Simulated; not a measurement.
TiAu:

```
Au Ti
1.0
     2.98648    0.00000    0.00000
    -1.49324    2.58636    0.00000
     0.00000    0.00000    4.55402
Au Ti
1 1
Direct
  0.33333 0.66667 0.50000
  0.00000 0.00000 0.00000
```

Measurements of this composition are mostly on another form, of space group No. 51.

```yaml
Program: an electronic-structure code
Task: relaxation of cell and atoms
Functional: PBEsol
Potentials_or_basis: built-in PAW
Cutoff: "420 eV (not typed: the program's choice for these potentials)"
k_mesh: 10 × 10 × 6
Occupations: fermi-dirac, width 0.05 eV
Spin: no spin polarisation
```

At the start: volume 17.59 Å³/atom.

**Question.** Where does the relaxation end?

**Answer.** It ends after 6 steps and the volume is 16.52 Å³/atom (-6.1 %); space group P-6m2 (No. 187, to 0.05 Å).

The path:
```
step  energy change (eV)  largest force (eV/Å)  volume (Å³)
   1              0.0000                0.0000        35.18
   2             -0.0478                0.0000        33.44
   3             -0.0501                0.0000        33.06
   4             -0.0508                0.0000        33.02
   5             -0.0513                0.0000        33.04
   6             -0.0509                0.0000        33.04
```

Final structure:
```
Au Ti
1.0
     2.88860    0.00000    0.00000
    -1.44430    2.50160    0.00000
     0.00000    0.00000    4.57216
Au Ti
1 1
Direct
  0.33333 0.66667 0.50000
  0.00000 0.00000 0.00000
```

Caveat: the plane-wave basis is chosen anew once the cell has moved, so the energies of steps on either side of that aren't comparable; the PAW data sets come from PBE, with cores solved anew for the run's functional, which leaves a small shift of forces and pressure.

Cost: the PBEsol cell relaxation behind this (2 atoms in its input) took 16 s (wall time) on 2 threads of Arm Neoverse V1, with a peak memory of 0.36 GiB. Launch command: `dft run input.yaml --threads 2 --pin off --max-ram 5632MiB --backend cpu --events-out ev --progress --plain --runs-dir out`. The host was shared with other jobs. The program was a development build.
